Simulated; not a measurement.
# AlN (wurtzite): relaxing cell and atoms, relaxing the atoms and phonons

The task, for AlN (wurtzite): 7 runs in a chain (relaxing cell and atoms, relaxing the atoms and phonons).

Method: DFT r2SCAN, scalar-relativistic, plane waves, PAW.

**Measured values to compare with.**

“Bond-bending modes and stability of tetrahedral semiconductors under high pressure: a puzzle of AlN”, 2003, arxiv:cond-mat/0301045 reports, for a bulk crystal of AlN at 300 K: Raman line 249 cm⁻¹.

A printed reference work, monograph reports, for a bulk crystal of AlN: lattice constant a 3.11197 ± 0.00002 Å.

“Self-assembly of well-separated AlN nanowires directly on sputtered metallic TiN films”, 2019, arxiv:1910.07391 quotes, for a bulk crystal of AlN: lattice constant c 4.9808 Å.

The results are compared with them further down.

### Step 1. The structure to begin with

It takes space group P6_3mc (No. 186, hexagonal). The conventional cell has a = 3.110 Å, b = 3.110 Å, c = 4.980 Å, α = 90.00°, β = 90.00°, γ = 120.00°. Al (site symmetry 3m) has 4 N at 1.89 to 1.90 Å as nearest neighbours. N (site symmetry 3m) has 4 Al at 1.89 to 1.90 Å as nearest neighbours.

Structure file:

```cif
data_structure
_symmetry_space_group_name_H-M 'P 1'
_symmetry_Int_Tables_number 1
_cell_length_a 3.1100
_cell_length_b 3.1100
_cell_length_c 4.9800
_cell_angle_alpha 90.000
_cell_angle_beta 90.000
_cell_angle_gamma 120.000
_cell_volume 41.71
loop_
_atom_site_label
_atom_site_type_symbol
_atom_site_fract_x
_atom_site_fract_y
_atom_site_fract_z
_atom_site_occupancy
Al1 Al 0.33333 0.66667 0.00000 1
Al2 Al 0.66667 0.33333 0.50000 1
N1 N 0.33333 0.66667 0.38200 1
N2 N 0.66667 0.33333 0.88200 1
```

### Step 2. Relaxing cell and atoms: AlN (wurtzite), no spin

The input, input.yaml:

```yaml
crystal:
  lattice:
    - [3.11, 0.0, 0.0]
    - [-1.555, 2.6933390058, 0.0]
    - [0.0, 0.0, 4.98]
  atoms:
    - { symbol: Al, position: [0.3333333333, 0.6666666667, 0.0] }
    - { symbol: Al, position: [0.6666666667, 0.3333333333, 0.5] }
    - { symbol: "N", position: [0.3333333333, 0.6666666667, 0.382] }
    - { symbol: "N", position: [0.6666666667, 0.3333333333, 0.882] }
scf:
  occupations: { method: fixed }
output:
  forces: true
  stress: true
  eigenvalues: true
hamiltonian:
  xc: r2scan
kpoints:
  mp_grid: { grid: [8, 8, 5] }
relax:
  f_tol: 0.01
  max_steps: 60
  cell: { stress_tol: 0.05 }
```

Launch:

```bash
$ dft run input.yaml --threads 4 --pin off --max-ram 12288MiB --backend cpu --events-out ev --progress --plain --runs-dir out
```

The program printed (excerpt; [...] marks lines left out):

```text
Warning: RAYON_NUM_THREADS=4 ignored (pool sized by the plan → 4); use --threads N
[...]
Pseudopotentials: kind: paw
Pseudopotential: Al, paw, valence charge 3, recommended cutoff 500 eV (meta_gga), Al.paw
Pseudopotential: N, paw, valence charge 5, recommended cutoff 500 eV (meta_gga), N.paw
Functional definition: r2SCAN
[...]
Crystal: 4 atoms, lattice volume = 41.714 Å³
Basis set: ecut = 500 eV, 1087 PW (Γ), exchange–correlation on 96×96×160 points (64 copies of the dense FFT grid, shifted against one another)
Bands: 12, of which v1, the nominal top of the filled ones, is band 8 counted from 1 (7 counted from 0)
Symmetry: 12 space group operations
Space group: P63mc (ITA 186), of the structure as read, at distance tolerance 3.5e-5 Å
k-points: 30 of 320 (time reversal used)
[...]
SCF iter   1: F=—  HF=-1856.828357 eV  |F-HF|=—  |Δ(HF+E_count)|=         —  Δρ=6.55e-3  dr2=1.76e-2  dr2_τ=3.12e-1  ethr=1.77e-3  ⟨swp⟩=5.1  Hψ=2007  notcnv=0  defer=58
[...]
relax step   1: F+E_penalty+E_count = -1856.97013554 eV  Δ(F+E_penalty+E_count) = +0.000e0 eV  max|allowed force component| = 1.720e-2 eV/Å  Δτ_max = 0.0000 Å  P = -0.519 GPa  Ω = 41.714 Å³  (7 SCF iters, dr2 threshold 1.00e-7 eV, accepted)
[...]
SCF converged after 4 iterations
Free energy (F): -1856.970338 eV
[...]
E sigma→0 (E₀):  -1856.970338 eV
Fermi energy:    6.930221 eV
[...]
--- Forces (eV/Å), atoms counted from 1 ---
  atom   1  Al     0.00000000    -0.00000000     0.00263306
  atom   2  Al     0.00000000     0.00000000     0.00263306
  atom   3  N     -0.00000000     0.00000000    -0.00261031
  atom   4  N     -0.00000000    -0.00000000    -0.00261031
[...]
--- Stress (GPa, compression-positive) ---
        0.017300       0.000000       0.000000
       -0.000000       0.017300       0.000000
        0.000000       0.000000      -0.004865
  P = ⅓ Tr σ = 0.0099 GPa (0.099 kbar)
--- Band table (eV; the first three rows and the last of 30) ---
  k-point 0: bands = ["-9.0528", "-6.9383", "0.8605", "6.0430", "6.0430", "6.7056", "6.7056", "6.9302", "11.8094", "14.4562", "18.5309", "18.9817"]
[...]
--- Relaxed structure (3 steps of the walk, 3 accepted, 1 SCFs on fresh bases) ---
  F+E_penalty+E_count = -1856.97033761 eV   max|allowed force component| = 2.622e-3 eV/Å   (the final SCF, on the basis selected at the relaxed cell)
  cell:  # Å, volume = 41.6116 Å³
    - [3.1067016189706504, 0.0, 3.5980405464415385e-36]
    - [-1.5533508094853252, 2.6904825240068266, -1.7990202732207692e-36]
    - [5.761492579156834e-36, 0.0, 4.978337466275051]
  atoms:
    - { symbol: Al, position: [0.3333333333333333, 0.6666666666666666, 0.00017021402679798014] }
    - { symbol: Al, position: [0.6666666666666665, 0.3333333333333333, 0.500170214026798] }
    - { symbol: N, position: [0.3333333333333333, 0.6666666666666666, 0.38182978597320205] }
    - { symbol: N, position: [0.6666666666666665, 0.3333333333333333, 0.8818297859732019] }
```

It took 7 s on 4 threads of Intel Xeon Platinum 8259CL at 2.50GHz (Skylake/Cascade Lake), shared host; peak memory 0.5 GiB.

Relaxation path:

| step | energy from step 1 (eV/cell) | largest force component (eV/Å) | pressure (GPa) | volume (Å³) |
| --- | --- | --- | --- | --- |
| 1 | 0.0000 | 0.0172 | -0.52 | 41.71 |
| 2 | -0.0002 | 0.0117 | -0.25 | 41.66 |
| 3 | -0.0002 | 0.0026 | 0.01 | 41.61 |
| 4 | -0.0002 | 0.0026 | 0.01 | 41.61 |

Step 1 is the start. Step 4 repeats the geometry before it on a plane-wave basis chosen anew for that cell, so its energy need not be comparable with the rows above.

|  | before | after | change |
| --- | --- | --- | --- |
| a (Å) | 3.110 | 3.107 | -0.1 % |
| b (Å) | 3.110 | 3.107 | -0.1 % |
| c (Å) | 4.980 | 4.978 | 0.0 % |
| volume (Å³/atom) | 10.43 | 10.40 | -0.2 % |
| shortest distance (Å) | 1.889 | 1.888 | -0.1 % |
| space group (0.01 Å) | P6_3mc | P6_3mc | same |

Forces and stress were held to the start's 12 operations: a distortion of lower symmetry was not tested.

### Step 3. Relaxing the atoms

It takes the final geometry of step 2.

The input, input.yaml:

```yaml
crystal:
  lattice:
    - [3.106701619, 0.0, 0.0]
    - [-1.5533508095, 2.690482524, 0.0]
    - [0.0, 0.0, 4.9783374663]
  atoms:
    - { symbol: Al, position: [0.3333333333, 0.6666666667, 0.000170214] }
    - { symbol: Al, position: [0.6666666667, 0.3333333333, 0.500170214] }
    - { symbol: "N", position: [0.3333333333, 0.6666666667, 0.381829786] }
    - { symbol: "N", position: [0.6666666667, 0.3333333333, 0.881829786] }
scf:
  occupations: { method: fixed }
output:
  forces: true
  stress: true
  eigenvalues: true
  polarization: { axes: [b3], string_points: 12 }
hamiltonian:
  xc: r2scan
kpoints:
  mp_grid: { grid: [8, 8, 5] }
relax:
  f_tol: 0.004
```

Launch:

```bash
$ dft run input.yaml --threads 4 --pin off --max-ram 12288MiB --backend cpu --events-out ev --progress --plain --runs-dir out
```

The program printed (excerpt; [...] marks lines left out):

```text
Warning: output.stress: scf.convergence.dr2_threshold = 1.6e-8 eV (the default of a walk held to its f_tol) is looser than the 4e-10 eV advised for a printed stress (1e-10 eV for each atom of the cell: 4). What an SCF threshold leaves in a stress goes as its square root, and in the free [...]
Warning: RAYON_NUM_THREADS=4 ignored (pool sized by the plan → 4); use --threads N
[...]
Pseudopotentials: kind: paw
Pseudopotential: Al, paw, valence charge 3, recommended cutoff 500 eV (meta_gga), Al.paw
Pseudopotential: N, paw, valence charge 5, recommended cutoff 500 eV (meta_gga), N.paw
Functional definition: r2SCAN
[...]
Crystal: 4 atoms, lattice volume = 41.612 Å³
Basis set: ecut = 500 eV, 1087 PW (Γ), exchange–correlation on 96×96×160 points (64 copies of the dense FFT grid, shifted against one another)
Bands: 12, of which v1, the nominal top of the filled ones, is band 8 counted from 1 (7 counted from 0)
Symmetry: 12 space group operations
Space group: P63mc (ITA 186), of the structure as read, at distance tolerance 3.5e-5 Å
[...]
--- Relaxed structure (2 steps of the walk, 2 accepted, 0 SCFs on fresh bases) ---
  F+E_penalty+E_count = -1856.97033761 eV   max|allowed force component| = 2.624e-3 eV/Å
  atoms:
    - { symbol: Al, position: [0.3333333333333333, 0.6666666666666666, 0.000170214] }
    - { symbol: Al, position: [0.6666666666666666, 0.3333333333333333, 0.5001702140000001] }
    - { symbol: N, position: [0.3333333333333333, 0.6666666666666666, 0.381829786] }
    - { symbol: N, position: [0.6666666666666666, 0.3333333333333333, 0.881829786] }
--- Formal polarisation (Berry phase): one branch of a lattice of values; only differences between neighbouring runs are physical ---
  axis  mesh            electronic          ionic      p = total  spread (rad)  least overlap  resolved gap  δp at fixed H ≤   (phases in cycles; p mod 1; gap in eV; gap and δp judge the states as solved, not the mesh's step, its correction or the SCF's stop)
  b3    8×8×12         -0.11694667     7.81931914     7.70237247      0.019341         0.9855        4.8789           7.8e-7
  quantum along a1:   0.07465957 e/Å² =   119.617821 µC/cm²
  quantum along a2:   0.07465957 e/Å² =   119.617821 µC/cm²
  quantum along a3:   0.11963831 e/Å² =   191.681710 µC/cm²
```

It took 6.5 s on 4 threads of Intel Xeon Platinum 8259CL at 2.50GHz (Skylake/Cascade Lake), shared host; peak memory 0.56 GiB.

Relaxation path:

| step | energy from step 1 (eV/cell) | largest force component (eV/Å) |
| --- | --- | --- |
| 1 | 0.0000 | 0.0026 |
| 2 | 0.0000 | 0.0026 |

Step 1 is the start.

### Step 4. Relaxing the atoms

It takes the final geometry of step 3: the cell is strained.

Changes to input.yaml since step 3:

```diff
@@ -4,3 +4,3 @@
     - [-1.5533508095, 2.690482524, 0.0]
-    - [0.0, 0.0, 4.9783374663]
+    - [0.0, 0.0, 5.0032291536]
   atoms:
```

Launch:

```bash
$ dft run input.yaml --threads 4 --pin off --max-ram 12288MiB --backend cpu --events-out ev --progress --plain --runs-dir out
```

The program printed (excerpt; [...] marks lines left out):

```text
Warning: output.stress: scf.convergence.dr2_threshold = 1.6e-8 eV (the default of a walk held to its f_tol) is looser than the 4e-10 eV advised for a printed stress (1e-10 eV for each atom of the cell: 4). What an SCF threshold leaves in a stress goes as its square root, and in the free [...]
Warning: RAYON_NUM_THREADS=4 ignored (pool sized by the plan → 4); use --threads N
[...]
Pseudopotentials: kind: paw
Pseudopotential: Al, paw, valence charge 3, recommended cutoff 500 eV (meta_gga), Al.paw
Pseudopotential: N, paw, valence charge 5, recommended cutoff 500 eV (meta_gga), N.paw
Functional definition: r2SCAN
[...]
Crystal: 4 atoms, lattice volume = 41.820 Å³
Basis set: ecut = 500 eV, 1087 PW (Γ), exchange–correlation on 96×96×160 points (64 copies of the dense FFT grid, shifted against one another)
Bands: 12, of which v1, the nominal top of the filled ones, is band 8 counted from 1 (7 counted from 0)
Symmetry: 12 space group operations
Space group: P63mc (ITA 186), of the structure as read, at distance tolerance 3.5e-5 Å
[...]
--- Relaxed structure (4 steps of the walk, 4 accepted, 0 SCFs on fresh bases) ---
  F+E_penalty+E_count = -1856.96910800 eV   max|allowed force component| = 1.638e-4 eV/Å
  atoms:
    - { symbol: Al, position: [0.3333333333333333, 0.6666666666666666, 0.0006415224161174226] }
    - { symbol: Al, position: [0.6666666666666666, 0.3333333333333333, 0.5006415224161174] }
    - { symbol: N, position: [0.3333333333333333, 0.6666666666666666, 0.38135847758388264] }
    - { symbol: N, position: [0.6666666666666666, 0.3333333333333333, 0.8813584775838825] }
--- Formal polarisation (Berry phase): one branch of a lattice of values; only differences between neighbouring runs are physical ---
  axis  mesh            electronic          ionic      p = total  spread (rad)  least overlap  resolved gap  δp at fixed H ≤   (phases in cycles; p mod 1; gap in eV; gap and δp judge the states as solved, not the mesh's step, its correction or the SCF's stop)
  b3    8×8×12         -0.11111123     7.81743391     7.70632268      0.017034         0.9854        4.8597           7.9e-7
  quantum along a1:   0.07428813 e/Å² =   119.022707 µC/cm²
  quantum along a2:   0.07428813 e/Å² =   119.022707 µC/cm²
  quantum along a3:   0.11963831 e/Å² =   191.681710 µC/cm²
```

It took 8.5 s on 4 threads of Intel Xeon Platinum 8259CL at 2.50GHz (Skylake/Cascade Lake), shared host; peak memory 0.55 GiB.

Relaxation path:

```csv
step,energy from step 1 (eV/cell),largest force component (eV/Å)
1,0.0000,0.0598
2,-0.0001,0.0438
3,-0.0003,0.0002
4,-0.0003,0.0002
```

Step 1 is the start.

### Step 5. Relaxing the atoms

It takes the final geometry of step 3: the cell is strained.

Changes to input.yaml since step 4:

```diff
@@ -4,3 +4,3 @@
     - [-1.5533508095, 2.690482524, 0.0]
-    - [0.0, 0.0, 5.0032291536]
+    - [0.0, 0.0, 4.953445779]
   atoms:
```

Launch:

```bash
$ dft run input.yaml --threads 4 --pin off --max-ram 12288MiB --backend cpu --events-out ev --progress --plain --runs-dir out
```

The program printed (excerpt; [...] marks lines left out):

```text
Warning: output.stress: scf.convergence.dr2_threshold = 1.6e-8 eV (the default of a walk held to its f_tol) is looser than the 4e-10 eV advised for a printed stress (1e-10 eV for each atom of the cell: 4). What an SCF threshold leaves in a stress goes as its square root, and in the free [...]
Warning: RAYON_NUM_THREADS=4 ignored (pool sized by the plan → 4); use --threads N
[...]
Pseudopotentials: kind: paw
Pseudopotential: Al, paw, valence charge 3, recommended cutoff 500 eV (meta_gga), Al.paw
Pseudopotential: N, paw, valence charge 5, recommended cutoff 500 eV (meta_gga), N.paw
Functional definition: r2SCAN
[...]
Crystal: 4 atoms, lattice volume = 41.404 Å³
Basis set: ecut = 500 eV, 1087 PW (Γ), exchange–correlation on 96×96×160 points (64 copies of the dense FFT grid, shifted against one another)
Bands: 12, of which v1, the nominal top of the filled ones, is band 8 counted from 1 (7 counted from 0)
Symmetry: 12 space group operations
Space group: P63mc (ITA 186), of the structure as read, at distance tolerance 3.5e-5 Å
[...]
--- Relaxed structure (4 steps of the walk, 4 accepted, 0 SCFs on fresh bases) ---
  F+E_penalty+E_count = -1856.96906547 eV   max|allowed force component| = 8.266e-4 eV/Å
  atoms:
    - { symbol: Al, position: [0.3333333333333333, 0.6666666666666666, -0.000280397456209044] }
    - { symbol: Al, position: [0.6666666666666666, 0.3333333333333333, 0.499719602543791] }
    - { symbol: N, position: [0.3333333333333333, 0.6666666666666666, 0.3822803974562091] }
    - { symbol: N, position: [0.6666666666666666, 0.3333333333333333, 0.8822803974562091] }
--- Formal polarisation (Berry phase): one branch of a lattice of values; only differences between neighbouring runs are physical ---
  axis  mesh            electronic          ionic      p = total  spread (rad)  least overlap  resolved gap  δp at fixed H ≤   (phases in cycles; p mod 1; gap in eV; gap and δp judge the states as solved, not the mesh's step, its correction or the SCF's stop)
  b3    8×8×12         -0.12253773     7.82112159     7.69858386      0.021651         0.9856        4.8981           7.3e-7
  quantum along a1:   0.07503475 e/Å² =   120.218915 µC/cm²
  quantum along a2:   0.07503475 e/Å² =   120.218915 µC/cm²
  quantum along a3:   0.11963831 e/Å² =   191.681710 µC/cm²
```

It took 8.1 s on 4 threads of Intel Xeon Platinum 8259CL at 2.50GHz (Skylake/Cascade Lake), shared host; peak memory 0.56 GiB.

Step by step:

| step | E - E(step 1) (eV/cell) | largest force component (eV/Å) |
| --- | --- | --- |
| 1 | 0.0000 | 0.0607 |
| 2 | -0.0001 | 0.0441 |
| 3 | -0.0003 | 0.0006 |
| 4 | -0.0003 | 0.0008 |

Step 1 is the start.

### Step 6. Relaxing the atoms

It takes the final geometry of step 3: the cell is strained.

Changes to input.yaml since step 5:

```diff
@@ -2,5 +2,5 @@
   lattice:
-    - [3.106701619, 0.0, 0.0]
-    - [-1.5533508095, 2.690482524, 0.0]
-    - [0.0, 0.0, 4.953445779]
+    - [3.1222351271, 0.0, 0.0]
+    - [-1.5611175635, 2.7039349366, 0.0]
+    - [0.0, 0.0, 4.9783374663]
   atoms:
```

Launch:

```bash
$ dft run input.yaml --threads 4 --pin off --max-ram 12288MiB --backend cpu --events-out ev --progress --plain --runs-dir out
```

The program printed (excerpt; [...] marks lines left out):

```text
Warning: output.stress: scf.convergence.dr2_threshold = 1.6e-8 eV (the default of a walk held to its f_tol) is looser than the 4e-10 eV advised for a printed stress (1e-10 eV for each atom of the cell: 4). What an SCF threshold leaves in a stress goes as its square root, and in the free [...]
Warning: RAYON_NUM_THREADS=4 ignored (pool sized by the plan → 4); use --threads N
[...]
Pseudopotentials: kind: paw
Pseudopotential: Al, paw, valence charge 3, recommended cutoff 500 eV (meta_gga), Al.paw
Pseudopotential: N, paw, valence charge 5, recommended cutoff 500 eV (meta_gga), N.paw
Functional definition: r2SCAN
[...]
Crystal: 4 atoms, lattice volume = 42.029 Å³
Basis set: ecut = 500 eV, 1087 PW (Γ), exchange–correlation on 96×96×160 points (64 copies of the dense FFT grid, shifted against one another)
Bands: 12, of which v1, the nominal top of the filled ones, is band 8 counted from 1 (7 counted from 0)
Symmetry: 12 space group operations
Space group: P63mc (ITA 186), of the structure as read, at distance tolerance 3.5e-5 Å
[...]
--- Relaxed structure (4 steps of the walk, 4 accepted, 0 SCFs on fresh bases) ---
  F+E_penalty+E_count = -1856.96684241 eV   max|allowed force component| = 6.204e-4 eV/Å
  atoms:
    - { symbol: Al, position: [0.33333333333333337, 0.6666666666666667, -0.00021132727000383624] }
    - { symbol: Al, position: [0.6666666666666667, 0.33333333333333337, 0.4997886727299962] }
    - { symbol: N, position: [0.33333333333333337, 0.6666666666666667, 0.38221132727000384] }
    - { symbol: N, position: [0.6666666666666667, 0.33333333333333337, 0.8822113272700037] }
--- Formal polarisation (Berry phase): one branch of a lattice of values; only differences between neighbouring runs are physical ---
  axis  mesh            electronic          ionic      p = total  spread (rad)  least overlap  resolved gap  δp at fixed H ≤   (phases in cycles; p mod 1; gap in eV; gap and δp judge the states as solved, not the mesh's step, its correction or the SCF's stop)
  b3    8×8×12         -0.12118757     7.82084531     7.69965774      0.019443         0.9853        4.7627           8.6e-7
  quantum along a1:   0.07428813 e/Å² =   119.022707 µC/cm²
  quantum along a2:   0.07428813 e/Å² =   119.022707 µC/cm²
  quantum along a3:   0.11845084 e/Å² =   189.779174 µC/cm²
```

It took 7.8 s on 4 threads of Intel Xeon Platinum 8259CL at 2.50GHz (Skylake/Cascade Lake), shared host; peak memory 0.56 GiB.

The steps of the relaxation:

```csv
step,energy from step 1 (eV/cell),largest force component (eV/Å)
1,0.0000,0.0494
2,-0.0001,0.0360
3,-0.0002,0.0004
4,-0.0002,0.0006
```

Step 1 is the start.

### Step 7. Relaxing the atoms

It takes the final geometry of step 3: the cell is strained.

Changes to input.yaml since step 6:

```diff
@@ -2,4 +2,4 @@
   lattice:
-    - [3.1222351271, 0.0, 0.0]
-    - [-1.5611175635, 2.7039349366, 0.0]
+    - [3.0911681109, 0.0, 0.0]
+    - [-1.5455840554, 2.6770301114, 0.0]
     - [0.0, 0.0, 4.9783374663]
```

Launch:

```bash
$ dft run input.yaml --threads 4 --pin off --max-ram 12288MiB --backend cpu --events-out ev --progress --plain --runs-dir out
```

The program printed (excerpt; [...] marks lines left out):

```text
Warning: output.stress: scf.convergence.dr2_threshold = 1.6e-8 eV (the default of a walk held to its f_tol) is looser than the 4e-10 eV advised for a printed stress (1e-10 eV for each atom of the cell: 4). What an SCF threshold leaves in a stress goes as its square root, and in the free [...]
Warning: RAYON_NUM_THREADS=4 ignored (pool sized by the plan → 4); use --threads N
[...]
Pseudopotentials: kind: paw
Pseudopotential: Al, paw, valence charge 3, recommended cutoff 500 eV (meta_gga), Al.paw
Pseudopotential: N, paw, valence charge 5, recommended cutoff 500 eV (meta_gga), N.paw
Functional definition: r2SCAN
[...]
Crystal: 4 atoms, lattice volume = 41.196 Å³
Basis set: ecut = 500 eV, 1087 PW (Γ), exchange–correlation on 96×96×160 points (64 copies of the dense FFT grid, shifted against one another)
Bands: 12, of which v1, the nominal top of the filled ones, is band 8 counted from 1 (7 counted from 0)
Symmetry: 12 space group operations
Space group: P63mc (ITA 186), of the structure as read, at distance tolerance 3.5e-5 Å
[...]
--- Relaxed structure (4 steps of the walk, 4 accepted, 0 SCFs on fresh bases) ---
  F+E_penalty+E_count = -1856.96670852 eV   max|allowed force component| = 1.363e-4 eV/Å
  atoms:
    - { symbol: Al, position: [0.3333333333333333, 0.6666666666666667, 0.0006153800882537478] }
    - { symbol: Al, position: [0.6666666666666665, 0.33333333333333337, 0.5006153800882537] }
    - { symbol: N, position: [0.3333333333333333, 0.6666666666666667, 0.3813846199117462] }
    - { symbol: N, position: [0.6666666666666665, 0.33333333333333337, 0.8813846199117461] }
--- Formal polarisation (Berry phase): one branch of a lattice of values; only differences between neighbouring runs are physical ---
  axis  mesh            electronic          ionic      p = total  spread (rad)  least overlap  resolved gap  δp at fixed H ≤   (phases in cycles; p mod 1; gap in eV; gap and δp judge the states as solved, not the mesh's step, its correction or the SCF's stop)
  b3    8×8×12         -0.11177081     7.81753848     7.70576767      0.019417         0.9858        4.9981           7.4e-7
  quantum along a1:   0.07503475 e/Å² =   120.218915 µC/cm²
  quantum along a2:   0.07503475 e/Å² =   120.218915 µC/cm²
  quantum along a3:   0.12084373 e/Å² =   193.612999 µC/cm²
```

It took 8.7 s on 4 threads of Intel Xeon Platinum 8259CL at 2.50GHz (Skylake/Cascade Lake), shared host; peak memory 0.55 GiB.

Step by step:

| step | E - E(step 1) (eV/cell) | largest force component (eV/Å) |
| --- | --- | --- |
| 1 | 0.0000 | 0.0587 |
| 2 | -0.0001 | 0.0429 |
| 3 | -0.0003 | 0.0001 |
| 4 | -0.0003 | 0.0001 |

Step 1 is the start.

(Part 1 of 2 ends here.)
